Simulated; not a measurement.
**TiS2: is there a lower state than plain starts find?**

Plain starts of TiS2 have been run. Do the further runs listed below go lower? We look at TiS₂: its deposited structure (space group P-3m1, primitive cell doubled), with 6 atoms per cell. Source: COD entry 1010275; the sample's temperature and pressure aren't taken into account.

Program: an electronic-structure code. Level of theory: DFT PBE+U, PAW, plane waves, scalar-relativistic; U − J = 6.8 eV on Ti d. These are calculated values, not measurements.

### 1 Starting point

The structure is trigonal, space group P-3m1 (No. 164). Conventional cell: a = 3.397 Å, b = 3.397 Å, c = 5.691 Å, α = 90.00°, β = 90.00°, γ = 120.00°. Around Ti (site symmetry -3m) lie 6 S at 2.42 Å. S (site symmetry 3m) is surrounded by 3 Ti at 2.42 Å.

As a file:

```
CELL_PARAMETERS angstrom
3.39700 0.00000 0.00000
-3.39700 5.88378 0.00000
0.00000 0.00000 5.69100
ATOMIC_POSITIONS crystal
Ti 0.00000 0.00000 0.00000
Ti 0.00000 0.50000 0.00000
S 0.33333 0.33333 0.25000
S 0.33333 0.83333 0.25000
S 0.66667 0.16667 0.75000
S 0.66667 0.66667 0.75000
```

In tables a label like S6 counts atoms in the order of input.yaml; a structure file may count by element.

Known so far: 7 plain starts ended in 1 state. The lowest came from “moments +- scaled by 0.4, plain SCF [Ti1 0.40, Ti2 -0.40 μB]”: non-magnetic, a gap of 1.30 eV on the k-mesh, free energy -8603.5894 eV.

Runs to come: parallel moments, default search for lower states; opposed moments +-, default search for lower states; whole orbital fillings typed, symmetry off, plain SCF; the moments typed in its input, symmetry off, plain SCF; the moments typed in its input, standard search for lower states; the moments typed in its input, symmetry off, default search.

“Plain SCF” means no search for lower states. The default search runs further SCF cycles only where the state itself hints at a lower one. The standard and full searches may also try other magnetic orders and fillings, and need not reach the lowest state. With a search on, the program may also reshape the start on open shells. 

Moments by site are taken inside atomic spheres; the rest lies between them.

### 2 Parallel moments, default search for lower states

The input, input.yaml:

```yaml
crystal:
  lattice:
    - [3.39700074, 0.0, 0.0]
    - [-3.39700074, 5.88377787, 0.0]
    - [0.0, 0.0, 5.691]
  atoms:
    - { symbol: Ti, position: [0.0, 0.0, 0.0], spin: 1.0 }
    - { symbol: Ti, position: [0.0, 0.5, 0.0], spin: 1.0 }
    - { symbol: S, position: [0.33333333, 0.33333333, 0.25] }
    - { symbol: S, position: [0.33333333, 0.83333333, 0.25] }
    - { symbol: S, position: [0.66666667, 0.16666667, 0.75] }
    - { symbol: S, position: [0.66666667, 0.66666667, 0.75] }
magnetization:
  spin_polarized: true
hamiltonian:
  xc: pbe
  pseudopotentials: { kind: paw }
  hubbard: { sites: [{ species: Ti, l: d, u_eff: 6.8 }] }
basis:
  ecutwfc: 420
kpoints:
  mp_grid: { grid: [7, 4, 4] }
scf:
  occupations: { method: fermi_dirac, width: 0.02 }
output:
  forces: true
  stress: true
```

The log of the run, shortened:

```text
Warning: crystal.symmetry: narrowed to the stabiliser of the k-point mesh — unitary ops 8 → 4; excluded 4 operations that carry a point of the 7×4×4 mesh (shift [0, 0, 0]) off the mesh (the run samples exactly the mesh kpoints.mp_grid names, as under crystal.symmetry.detect: false, and [...]
Ti: projections on atomic orbitals take those of the free atom [Ne] 3s2 3p6 3d2 4s2, of charge +0.00 (hamiltonian.pseudopotentials.projection_atoms); the dataset's partial waves leave at most 4.1e-7 of an orbital's norm unspanned inside its sphere
S: projections on atomic orbitals take those of the free atom [Ne] 3s2 3p4, of charge +0.00 (hamiltonian.pseudopotentials.projection_atoms); the dataset's partial waves leave at most 1.6e-7 of an orbital's norm unspanned inside its sphere
[...]
Pseudopotentials: kind: paw
Pseudopotential: Ti, paw, valence charge 12, recommended cutoff 420 eV (normal), Ti.paw
Pseudopotential: S, paw, valence charge 6, recommended cutoff 420 eV (normal), S.paw
Functional definition: PBE
[...]
Crystal: 6 atoms, lattice volume = 113.747 Å³
Basis set: ecut = 420 eV, 2243 PW (Γ), exchange–correlation on 48×96×80 points (8 copies of the dense FFT grid, shifted against one another)
Bands: 31, of which v1, the nominal top of the filled ones, is band 24 counted from 1 (23 counted from 0)
Symmetry: 4 space group operations
k-points: 58 of 112
[...]
Starting moments: Σ|m| = 2 μB on 2 of 6 sites
[...]
SCF iter   1: F=—  HF=-8604.592433 eV  |F-HF|=—  |Δ(HF+E_count)|=         —  Δρ=6.59e-2 (↑6.59e-2 ↓3.12e-2)  dr2=1.07e1  dr2_m=8.78e-1  M=0.000 μB ∫|m|=1.148 μB  β_m=0.30  ethr=3.10e-3  ⟨swp⟩=6.7  Hψ=16760  notcnv=0
[...]
spin=Collinear: Resta preconditioning applied to the charge; magnetization (m = ρ↑ − ρ↓) channel mixes plain (no charge-response kernel on spin).
[...]
spin-set hold released at iteration 7 (site moments contracting): the magnetisation degrees of freedom join the quasi-Newton model from the next iteration; the mixer history was flushed
[...]
SCF iter  17: F=-8603.589406 eV  HF=-8603.589406 eV  |F-HF|=2.44e-10  |Δ(HF+E_count)|=   1.19e-8  Δρ=3.25e-7 (↑3.25e-7 ↓2.58e-7)  dr2=3.48e-10  dr2_m=3.71e-11  M=0.000 μB ∫|m|=0.000 μB  ethr=3.55e-11  ⟨swp⟩=2.0  Hψ=10473  notcnv=0
[...]
WARN: the starting moments were not kept: the SCF closed with an absolute magnetisation of 3.3e-5 μB, where they sum to 2 μB in size (2 sites). That is at most 0.1 of that sum. Measured as dr2_m measures the in/out step, that magnetisation stands 1.2e-10 eV from none, at or under the [...]
SCF converged after 17 iterations
Magnetization: 0.0000 μB (24.0000 up, 24.0000 down)
Absolute magnetization: 0.0000 μB (∫|ρ↑−ρ↓|, with the PAW one-centre terms)
Spin contamination: 0.0000 ħ² per cell (⟨S²⟩ above its minimum at these occupations)
Per-site moments (μB) at R_I (Å): [(-3.4897846448803533e-6, 0.9994727302611716), (-3.4897846448803533e-6, 0.9994727302611716), (1.6222554680513149e-6, 0.9994727302611716), (1.6222554680513149e-6, 0.9994727302611717), (1.6222554680680004e-6, 0.9994727302611716), (1.6222554680680002e-6, [...]
Free energy (F): -8603.589406 eV
[...]
E sigma→0 (E₀):  -8603.589406 eV
Fermi energy:    8.889106 eV
[... 30 lines left out: energy terms, forces, stress ...]
Occupation matrices written to <dir>
```

Wall time 29 s (2 threads of an Arm CPU, shared host); peak memory 0.73 GiB.

This is the state of step 1 again (non-magnetic), after 17 iterations.

### 3 Opposed moments +-, default search for lower states

Changes to input.yaml since step 2:

```diff
@@ -7,3 +7,3 @@
     - { symbol: Ti, position: [0.0, 0.0, 0.0], spin: 1.0 }
-    - { symbol: Ti, position: [0.0, 0.5, 0.0], spin: 1.0 }
+    - { symbol: Ti, position: [0.0, 0.5, 0.0], spin: -1.0 }
     - { symbol: S, position: [0.33333333, 0.33333333, 0.25] }
```

The log of the run, shortened:

```text
Warning: crystal.symmetry: narrowed to the stabiliser of the k-point mesh — unitary ops 4 → 2, anti-unitary 4 → 2; excluded 4 operations that carry a point of the 7×4×4 mesh (shift [0, 0, 0]) off the mesh (the run samples exactly the mesh kpoints.mp_grid names, as under [...]
[... 14 lines as in an earlier run ...]
Symmetry: 2 space group operations
[... 7 lines as in an earlier run ...]
Starting moments: Σ|m| = 2 μB on 2 of 6 sites
[... 2 lines as in an earlier run ...]
spin-down is spin-up translated by (0, 0.5, 0): one eigenproblem is solved per k-point and the antiferromagnetic symmetry of the starting moments is kept exactly by this SCF (crystal.symmetry.spin_inversion_symmetry: false solves both channels; [...]
SCF iter   1: F=—  HF=-8604.635196 eV  |F-HF|=—  |Δ(HF+E_count)|=         —  Δρ=5.05e-2 (↑5.05e-2 ↓5.05e-2)  dr2=1.06e1  dr2_m=7.91e-1  M=0.000 μB ∫|m|=0.897 μB  β_m=0.30  ethr=3.10e-3  ⟨swp⟩=6.7  Hψ=8441  notcnv=0
[...]
[... 1 line as in an earlier run ...]
[...]
spin-set hold released at iteration 8 (site moments contracting): the magnetisation degrees of freedom join the quasi-Newton model from the next iteration; the mixer history was flushed
[...]
SCF iter  20: F=-8603.589406 eV  HF=-8603.589406 eV  |F-HF|=3.64e-11  |Δ(HF+E_count)|=   1.01e-9  Δρ=1.43e-7 (↑1.43e-7 ↓1.43e-7)  dr2=9.15e-11  dr2_m=8.53e-12  M=0.000 μB ∫|m|=0.000 μB  ethr=1.00e-12  ⟨swp⟩=1.0  Hψ=5053  notcnv=0
[...]
WARN: the starting moments were not kept: the SCF closed with an absolute magnetisation of 1.9e-5 μB, where they sum to 2 μB in size (2 sites). That is at most 0.1 of that sum. Measured as dr2_m measures the in/out step, that magnetisation stands 3.9e-11 eV from none, at or under the [...]
SCF converged after 20 iterations
Magnetization: 0.0000 μB (24.0000 up, 24.0000 down)
Absolute magnetization: 0.0000 μB (∫|ρ↑−ρ↓|, with the PAW one-centre terms)
Spin contamination: 0.0000 ħ² per cell (⟨S²⟩ above its minimum at these occupations)
Per-site moments (μB) at R_I (Å): [(-5.575471679532615e-7, 0.9994727302611716), (5.575471679532615e-7, 0.9994727302611716), (1.518821578147796e-6, 0.9994727302611716), (-1.5188215781477957e-6, 0.9994727302611717), (-1.5188215781461681e-6, 0.9994727302611716), (1.5188215781461683e-6, [...]
Free energy (F): -8603.589406 eV
[...]
E sigma→0 (E₀):  -8603.589406 eV
Fermi energy:    8.889098 eV
[... 35 lines left out: energy terms, forces, stress, bands ...]
Occupation matrices written to <dir>
```

It took 40 s on 2 threads of an Arm CPU, shared host; peak memory 0.78 GiB.

This is the state of step 1 again (non-magnetic), after 20 iterations.

### 4 Whole orbital fillings typed, random choice 1 of orbitals (Ti1 2 up 0 down, Ti2 0 up 1 down), symmetry off, plain SCF

The input, input.yaml:

```yaml
crystal:
  lattice:
    - [3.39700074, 0.0, 0.0]
    - [-3.39700074, 5.88377787, 0.0]
    - [0.0, 0.0, 5.691]
  atoms:
    - { symbol: Ti, position: [0.0, 0.0, 0.0], spin: 1.0 }
    - { symbol: Ti, position: [0.0, 0.5, 0.0], spin: -1.0 }
    - { symbol: S, position: [0.33333333, 0.33333333, 0.25] }
    - { symbol: S, position: [0.33333333, 0.83333333, 0.25] }
    - { symbol: S, position: [0.66666667, 0.16666667, 0.75] }
    - { symbol: S, position: [0.66666667, 0.66666667, 0.75] }
  symmetry: { detect: false, time_reversal: true }
magnetization:
  spin_polarized: true
hamiltonian:
  xc: pbe
  pseudopotentials: { kind: paw }
  hubbard:
    sites:
      - { site: 0, l: d, u_eff: 6.8, starting_ns: [{ spin: up, occupation_matrix: s0up }, { spin: down, occupation_matrix: s0down }] }
      - { site: 1, l: d, u_eff: 6.8, starting_ns: [{ spin: up, occupation_matrix: s1up }, { spin: down, occupation_matrix: s1down }] }
    occupation_matrices:
      s0up:
        matrix:
          - [0.151933, -0.018914, 0.153358, -0.322708, 0.028832]
          - [-0.018914, 0.003004, 0.003084, 0.049979, -0.011365]
          - [0.153358, 0.003084, 0.912755, 0.009415, -0.236676]
          - [-0.322708, 0.049979, 0.009415, 0.833641, -0.178761]
          - [0.028832, -0.011365, -0.236676, -0.178761, 0.098668]
      s0down:
        matrix:
          - [1.0e-06, 0.0, 0.0, 0.0, 0.0]
          - [0.0, 1.0e-06, 0.0, 0.0, 0.0]
          - [0.0, 0.0, 1.0e-06, 0.0, 0.0]
          - [0.0, 0.0, 0.0, 1.0e-06, 0.0]
          - [0.0, 0.0, 0.0, 0.0, 1.0e-06]
      s1down:
        matrix:
          - [0.048347, 0.028949, 0.079879, -0.160537, -0.114095]
          - [0.028949, 0.017336, 0.047831, -0.096129, -0.068319]
          - [0.079879, 0.047831, 0.131979, -0.265244, -0.188511]
          - [-0.160537, -0.096129, -0.265244, 0.533081, 0.378863]
          - [-0.114095, -0.068319, -0.188511, 0.378863, 0.269261]
      s1up:
        matrix:
          - [1.0e-06, 0.0, 0.0, 0.0, 0.0]
          - [0.0, 1.0e-06, 0.0, 0.0, 0.0]
          - [0.0, 0.0, 1.0e-06, 0.0, 0.0]
          - [0.0, 0.0, 0.0, 1.0e-06, 0.0]
          - [0.0, 0.0, 0.0, 0.0, 1.0e-06]
basis:
  ecutwfc: 420
kpoints:
  mp_grid: { grid: [7, 4, 4] }
scf:
  occupations: { method: fermi_dirac, width: 0.02 }
  lower_state_search: "off"
  max_iter: 200
output:
  forces: true
  stress: true
```

The log of the run, shortened:

```text
[... 14 lines as in an earlier run ...]
Symmetry: 1 space group operations
k-points: 58 of 112 (time reversal used)
[... 6 lines as in an earlier run ...]
Starting moments: Σ|m| = 2 μB on 2 of 6 sites
[... 2 lines as in an earlier run ...]
SCF iter   1: F=—  HF=-8601.021019 eV  |F-HF|=—  |Δ(HF+E_count)|=         —  Δρ=3.90e-2 (↑3.18e-2 ↓3.90e-2)  dr2=4.94e0  dr2_m=3.94e-1  M=0.218 μB ∫|m|=2.462 μB  β_m=0.30  ethr=3.10e-3  ⟨swp⟩=6.5  Hψ=16476  notcnv=0
[...]
spin=Collinear: Kerker preconditioning applied to the charge; magnetization (m = ρ↑ − ρ↓) channel mixes plain (no charge-response kernel on spin).
[...]
spin-set hold released at iteration 15 (site moments' squared step at or under half its running peak, from the soft ceiling on): the magnetisation degrees of freedom join the quasi-Newton model from the next iteration; the mixer history was flushed
[...]
iteration 65: the SCF's residuals had fallen too slowly under its mixing. It goes on by minimising its free energy, and can end on another state than longer mixing would; under `scf.algorithm: density_mixing` no SCF does so, but by `scf.convergence.dm_fallback`
[...]
WARN: the starting moments were not kept: 1 of 2 ended reversed and 1 kept their direction, counting a site from 0.1 of the cell's largest site moment. The largest reversed, site 1 (counted from 0, in the order of the report's site_moments_mub), started with -1.0 μB and closes at +7.8e-2 [...]
WARN: hamiltonian.hubbard: on 2 of 4 specified blocks the occupation matrix of this SCF's result fails the test of the specified filling. At site 0 ↑ (sites count from 0 in the list of atoms of the cell that this SCF solves) the least filled combination of the orbitals specified full has [...]
  electrons in the specified blocks: 3.0000 specified, 4.8794 found
  site 1 (l=d) ↓: largest change of an orbital's occupation 0.8871; electrons 1.0000 specified, 1.1375 found; spectral distance 0.7356
  site 0 (l=d) ↑: largest change of an orbital's occupation 0.7965; electrons 2.0000 specified, 1.7309 found; spectral distance 0.7394
  site 1 (l=d) ↑: largest change of an orbital's occupation 0.4683; electrons 0.0000 specified, 1.2351 found; spectral distance 0.6800
  site 0 (l=d) ↓: largest change of an orbital's occupation 0.2898; electrons 0.0000 specified, 0.7759 found; spectral distance 0.4201
--- Forces (eV/Å), atoms counted from 1 ---
  atom   1  Ti    -0.00000033     0.00000066     0.00000201
  atom   2  Ti     0.00000023     0.00000008     0.00000115
  atom   3  S      0.00676396     0.51216499     0.60867400
  atom   4  S      0.03867218    -0.32750606     0.75848295
  atom   5  S     -0.03867168     0.32750603    -0.75848270
  atom   6  S     -0.00676421    -0.51216554    -0.60867400
[...]
--- Stress (GPa, compression-positive) ---
       11.785099      -0.071786       0.176980
       -0.071789      11.488609       0.568217
        0.176980       0.568258       8.012313
  P = ⅓ Tr σ = 10.4287 GPa (104.287 kbar)
--- Band table (eV; the first three rows and the last of 116) ---
[...]
Occupation matrices written to <dir>
```

Wall time 8.7 min (2 threads of an Arm CPU, shared host); peak memory 1.2 GiB.

The state reached is magnetic with very unequal moments on like atoms, site moments Ti1 0.75, Ti2 0.08 μB, total 0.58 μB per cell, no gap on the k-mesh. Against step 1, the lowest until now, it is 43.5 meV/atom higher.

### 5 The moments typed in its input, symmetry off, plain SCF

The input, input.yaml:

```yaml
crystal:
  lattice:
    - [3.39700074, 0.0, 0.0]
    - [-3.39700074, 5.88377787, 0.0]
    - [0.0, 0.0, 5.691]
  atoms:
    - { symbol: Ti, position: [0.0, 0.0, 0.0], spin: 1.0 }
    - { symbol: Ti, position: [0.0, 0.5, 0.0], spin: -1.0 }
    - { symbol: S, position: [0.33333333, 0.33333333, 0.25] }
    - { symbol: S, position: [0.33333333, 0.83333333, 0.25] }
    - { symbol: S, position: [0.66666667, 0.16666667, 0.75] }
    - { symbol: S, position: [0.66666667, 0.66666667, 0.75] }
  symmetry: { detect: false, time_reversal: true }
magnetization:
  spin_polarized: true
hamiltonian:
  xc: pbe
  pseudopotentials: { kind: paw }
  hubbard: { sites: [{ species: Ti, l: d, u_eff: 6.8 }] }
basis:
  ecutwfc: 420
kpoints:
  mp_grid: { grid: [7, 4, 4] }
scf:
  occupations: { method: fermi_dirac, width: 0.02 }
  lower_state_search: "off"
output:
  forces: true
  stress: true
```

The log of the run, shortened:

```text
[... 22 lines as in an earlier run ...]
Starting moments: Σ|m| = 2 μB on 2 of 6 sites
[... 2 lines as in an earlier run ...]
SCF iter   1: F=—  HF=-8604.635201 eV  |F-HF|=—  |Δ(HF+E_count)|=         —  Δρ=5.05e-2 (↑5.05e-2 ↓5.05e-2)  dr2=1.06e1  dr2_m=7.91e-1  M=0.000 μB ∫|m|=0.897 μB  β_m=0.30  ethr=3.10e-3  ⟨swp⟩=6.7  Hψ=16866  notcnv=0
[... 2 lines as in an earlier run ...]
[...]
spin-set hold released at iteration 8 (site moments contracting): the magnetisation degrees of freedom join the quasi-Newton model from the next iteration; the mixer history was flushed
[...]
SCF iter  20: F=-8603.589406 eV  HF=-8603.589406 eV  |F-HF|=7.24e-10  |Δ(HF+E_count)|=   4.11e-9  Δρ=4.02e-7 (↑4.01e-7 ↓4.02e-7)  dr2=9.32e-10  dr2_m=2.93e-11  M=0.000 μB ∫|m|=0.000 μB  ethr=1.35e-12  ⟨swp⟩=1.0  Hψ=10192  notcnv=0
WARN: the starting moments were not kept: the SCF closed with an absolute magnetisation of 3.5e-5 μB, where they sum to 2 μB in size (2 sites). That is at most 0.1 of that sum. Measured as dr2_m measures the in/out step, that magnetisation stands 1.4e-10 eV from none, at or under the [...]
SCF converged after 20 iterations
Magnetization: 0.0000 μB (24.0000 up, 24.0000 down)
Absolute magnetization: 0.0000 μB (∫|ρ↑−ρ↓|, with the PAW one-centre terms)
Spin contamination: 0.0000 ħ² per cell (⟨S²⟩ above its minimum at these occupations)
Per-site moments (μB) at R_I (Å): [(-3.4619259682928994e-6, 0.9994727302611716), (3.3155498461960746e-6, 0.9994727302611716), (2.2244733774336135e-6, 0.9994727302611716), (-2.1629686433675176e-6, 0.9994727302611717), (-2.1629046650025504e-6, 0.9994727302611716), (2.2244974610582323e-6, [...]
Free energy (F): -8603.589406 eV
[...]
E sigma→0 (E₀):  -8603.589406 eV
Fermi energy:    8.889096 eV
[... 30 lines left out: energy terms, forces, stress ...]
Occupation matrices written to <dir>
```

Run time: 51 s. Hardware: 2 threads of an Arm CPU, shared host; peak memory 0.64 GiB.

This is the state of step 1 again (non-magnetic), after 20 iterations.

### 6 The moments typed in its input, standard search for lower states

Changes to input.yaml since step 5:

```diff
@@ -12,3 +12,2 @@
     - { symbol: S, position: [0.66666667, 0.66666667, 0.75] }
-  symmetry: { detect: false, time_reversal: true }
 magnetization:
@@ -25,3 +24,3 @@
   occupations: { method: fermi_dirac, width: 0.02 }
-  lower_state_search: "off"
+  lower_state_search: standard
 output:
```

The log of the run, shortened:

```text
[... 3 lines as in an earlier run ...]
the run goes by scf.lower_state_search standard: where its kind and settings allow, a search for a lower-energy state can add stability tests and further SCF calculations, which can take several times, in some runs tens of times, as long as the SCF (see the manual's entry of the key); [...]
[... 20 lines as in an earlier run ...]
Starting moments: Σ|m| = 2 μB on 2 of 6 sites
[... 3 lines as in an earlier run ...]
SCF iter   1: F=—  HF=-8604.635196 eV  |F-HF|=—  |Δ(HF+E_count)|=         —  Δρ=5.05e-2 (↑5.05e-2 ↓5.05e-2)  dr2=1.06e1  dr2_m=7.91e-1  M=0.000 μB ∫|m|=0.897 μB  β_m=0.30  ethr=3.10e-3  ⟨swp⟩=6.7  Hψ=8441  notcnv=0
[... 2 lines as in an earlier run ...]
[...]
spin-set hold released at iteration 8 (site moments contracting): the magnetisation degrees of freedom join the quasi-Newton model from the next iteration; the mixer history was flushed
[...]
SCF iter  20: F=-8603.589406 eV  HF=-8603.589406 eV  |F-HF|=3.64e-11  |Δ(HF+E_count)|=   1.01e-9  Δρ=1.43e-7 (↑1.43e-7 ↓1.43e-7)  dr2=9.15e-11  dr2_m=8.53e-12  M=0.000 μB ∫|m|=0.000 μB  ethr=1.00e-12  ⟨swp⟩=1.0  Hψ=5053  notcnv=0
[...]
[... 1 line as in an earlier run ...]
SCF converged after 20 iterations
Magnetization: 0.0000 μB (24.0000 up, 24.0000 down)
Absolute magnetization: 0.0000 μB (∫|ρ↑−ρ↓|, with the PAW one-centre terms)
Spin contamination: 0.0000 ħ² per cell (⟨S²⟩ above its minimum at these occupations)
Per-site moments (μB) at R_I (Å): [(-5.575471679532615e-7, 0.9994727302611716), (5.575471679532615e-7, 0.9994727302611716), (1.518821578147796e-6, 0.9994727302611716), (-1.5188215781477957e-6, 0.9994727302611717), (-1.5188215781461681e-6, 0.9994727302611716), (1.5188215781461683e-6, [...]
Free energy (F): -8603.589406 eV
[...]
E sigma→0 (E₀):  -8603.589406 eV
Fermi energy:    8.889098 eV
[... 35 lines left out: energy terms, forces, stress, bands ...]
Occupation matrices written to <dir>
```

It took 40 s on 2 threads of an Arm CPU, shared host; peak memory 0.78 GiB.

The run ends in the same state as step 1 (non-magnetic); it took 20 iterations.

[end of part 1 of 2]
